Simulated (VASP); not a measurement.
**CsI: equation of state with PBE**

Crystal: CsI.

```
CELL_PARAMETERS angstrom
0.00000 3.90508 3.90508
3.90508 0.00000 3.90508
3.90508 3.90508 0.00000
ATOMIC_POSITIONS crystal
Cs 0.00000 0.00000 0.00000
I 0.50000 0.50000 0.50000
```

The cell comes from a database or a generator and needn't be the stable form of this composition.

```json
{"Program": "VASP 6.6.1", "Task": "equation of state", "Functional": "PBE", "Potentials or basis": "VASP PAW PBE potentials, release 64 (Cs_sv, I)", "Cutoff": "520 eV", "k mesh": "6 × 6 × 6", "Occupations": "fermi-dirac, width 0.05 eV", "Spin": "no spin polarisation", "Further INCAR settings": "ALGO = Normal; EDIFF = 1e-07; NBANDS = 15"}
```

```
Equilibrium volume                      : 60.77 Å³/atom
Bulk modulus                            : 8.2 GPa
Pressure derivative of the bulk modulus : 5.1
```

Energy against volume, from the lowest point:
| volume (Å³/atom) | energy (meV/atom) |
| --- | --- |
| 55.978 | 11.45 |
| 57.169 | 6.19 |
| 58.360 | 2.66 |
| 59.551 | 0.66 |
| 60.742 | 0.00 |
| 61.933 | 0.55 |
| 63.124 | 2.16 |

All runs of the series together: 4.7 min on 1 thread of Intel(R) Xeon(R) Platinum 8488C (Sapphire Rapids), with other jobs on the host.

Spin-orbit coupling is left out, which matters for the levels of Cs, I.
